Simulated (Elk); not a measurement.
# Mn: Fourier components of the all-electron density

```xyz
1
Lattice="-1.5405 1.5405 1.5405 1.5405 -1.5405 1.5405 1.5405 1.5405 -1.5405" Properties=species:S:1:pos:R:3 pbc="T T T"
Mn    0.0000    0.0000    0.0000
```

The cell comes from COD entry 9008591, which wasn't checked; take it as a given geometry. It was measured hot, at 1413 K.

Runs of this kind can end on a higher state of the open shell or of the magnetic order, so this needn't be the ground state of the method.

Level of theory: DFT, PBE, all-electron APW+lo, Dirac cores, scalar-relativistic bands in Elk 11.2.3 with local patches.

Sampling and basis: a Γ-centred 15×15×15 k mesh, Fermi–Dirac smearing of 0.0544 eV, R·Kmax = 8 on the mean sphere radius, lmax = 10, spin-polarised from start moments Mn up, ending with a cell moment of 1.36 μB; no run of a second program bears this one out, and levels, gaps and moments can depend on Elk's basis and start.

|F| is in electrons for the cell listed above (1 atom), for atoms at rest (no thermal factor, no anomalous dispersion); h k l refer to that cell's reciprocal vectors, one member of each set of equal d and |F|. The magnetic column is the Fourier component of the spin density alone, without orbital moment.

(1) List the first reflections with d and |F|.

(2) What is F(000)?

Answers

(1) 
| h k l | count | d (Å) | sin θ/λ (1/Å) | F modulus (e) | magnetic F modulus (μB) |
| --- | --- | --- | --- | --- | --- |
| 1 0 -1 | 12 | 2.1786 | 0.230 | 17.88 | 0.863 |
| 1 -1 1 | 6 | 1.5405 | 0.325 | 14.97 | 0.561 |
| 0 2 -1 | 24 | 1.2578 | 0.398 | 13.09 | 0.340 |
| 2 -2 0 | 12 | 1.0893 | 0.459 | 11.68 | 0.229 |
| 1 -1 -2 | 24 | 0.9743 | 0.513 | 10.59 | 0.196 |
| 1 1 -3 | 8 | 0.8894 | 0.562 | 9.83 | 0.072 |
| 1 0 2 | 48 | 0.8234 | 0.607 | 9.18 | 0.062 |
| 2 -2 2 | 6 | 0.7703 | 0.649 | 8.63 | 0.115 |
| 2 2 -1 | 24 | 0.7262 | 0.689 | 8.24 | 0.064 |
| 3 0 -3 | 12 | 0.7262 | 0.689 | 8.27 | 0.017 |
| 1 -3 -1 | 24 | 0.6889 | 0.726 | 7.92 | 0.032 |
| 1 -4 1 | 24 | 0.6569 | 0.761 | 7.67 | 0.028 |
| 0 2 2 | 24 | 0.6289 | 0.795 | 7.42 | 0.015 |
| 2 -2 3 | 24 | 0.6042 | 0.827 | 7.18 | 0.044 |
| 3 -4 0 | 48 | 0.6042 | 0.827 | 7.21 | 0.020 |

(2) The number of electrons in the cell, 25.

The Elk run behind this took 73 s (wall time) on one thread of AMD EPYC 7R13 (Zen 3). The command was `OMP_NUM_THREADS=1 elk`. The host was shared with other jobs, which can slow a run.
